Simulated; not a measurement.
A 2-atom cell of RbH started from a crystallographic database with hydrogen sites as listed (r2SCAN geometry), in the program:

```
Rb H
1.0
     0.00000    3.00215    3.00215
     3.00215    0.00000    3.00215
     3.00215    3.00215    0.00000
Rb H
1 1
Direct
  0.00000 0.00000 0.00000
  0.50000 0.50000 0.50000
```

G0W0@PBE with 296 empty bands, a screening cutoff of 180 eV and a 6×6×6 mesh (PAW, contour deformation) gives 5.066 eV over the mesh points, from a PBE gap of 2.911 eV; it sums over 301 bands with 307 plane waves in the screening and a wave cutoff of 420 eV. G0W0 values are finite-basis, finite-mesh values. Spin-unpolarised throughout; all numbers are computed.

Problem. Another run gave a Kohn-Sham gap of 2.911 eV and a G0W0 gap of 5.093 eV, summing over 580 bands with 531 plane waves in the screening and a wave cutoff of 420 eV. What was changed?

Solution. Empty bands 575, screening cutoff 260 eV. The counts of bands and plane waves show that both rose or fell; the cutoff follows only within a few eV.

Problem. Estimate the gap with starting point r2SCAN, with them a wave cutoff of 500 eV.

Solution. 5.406 eV (+0.340 eV), from a Kohn-Sham gap of 3.323 eV.

Run times: 3 timed runs behind this (inputs of 2 atoms) needed 13 to 28 s of wall time each, on one NVIDIA H100 GPU, with 2 threads of AMD EPYC 7R13 (Zen 3). The hosts were shared with other jobs. The program was a development build.
